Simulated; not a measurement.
Lu2SeO2:

```
Lu Se O
1.0
     3.71608    0.00000    0.00000
    -1.85804    3.21822    0.00000
     0.00000    0.00000    6.64684
Lu Se O
2 1 2
Direct
  0.66667 0.33333 0.70680
  0.33333 0.66667 0.29320
  0.00000 0.00000 0.00000
  0.66667 0.33333 0.37490
  0.33333 0.66667 0.62510
```

The cell comes from a database or a generator and needn't be the stable form of this composition.

```yaml
Program: an electronic-structure code
Task: single point
Functional: PBE
Potentials_or_basis: built-in PAW
Cutoff: "420 eV (not typed: the program's choice for these potentials)"
k_mesh: 8 × 8 × 4
Occupations: fermi-dirac, width 0.05 eV
Spin: no spin polarisation
```

On this cell: pressure 5.8 GPa; largest force 0.516 eV/Å; band gap on the k mesh 1.98 eV, indirect (least direct gap 2.08 eV).

The same run follows on a disturbed copy (atoms moved at random, drawn with an rms of 0.05 Å):

```
CELL_PARAMETERS angstrom
3.71608 0.00000 0.00000
-1.85804 3.21822 0.00000
0.00000 0.00000 6.64684
ATOMIC_POSITIONS crystal
Lu 0.66864 0.33083 0.70441
Lu 0.34574 0.68088 0.29820
Se 0.99830 0.01073 0.00292
O 0.66324 0.33617 0.37388
O 0.32197 0.67123 0.62295
```

**Question.** What does the disturbed cell give?

**Answer.** The energy moves by +15.7 meV/atom; pressure 6.8 GPa; largest force 1.342 eV/Å; band gap on the k mesh 1.73 eV, indirect (least direct gap 1.81 eV).

Forces in eV/Å, atoms in the order of the input:
```
Lu  -0.461  0.211  0.990
Lu  -0.358 -0.329 -1.251
Se   0.111 -0.068 -0.229
O    0.187  0.271  0.101
O    0.520 -0.086  0.389
```

Stress tensor (GPa, compression positive):
```
 6.16  0.44 -0.07
 0.44  7.19  0.41
-0.07  0.41  7.16
```

Caveats: spin-orbit coupling is left out, which moves the levels of the heavy elements.

A k mesh can miss the band edges.

Run times: of two timed runs behind this (PBE single point; inputs of 5 atoms), the shorter took 5.6 s of wall time and the longer 36 s, on 2 threads of Arm Neoverse V1. Launch command: `dft run input.yaml --threads 2 --pin off --max-ram 5120MiB --backend cpu --events-out ev --progress --plain --runs-dir out`. The hosts were shared, so the times are rough. The program was a development build.
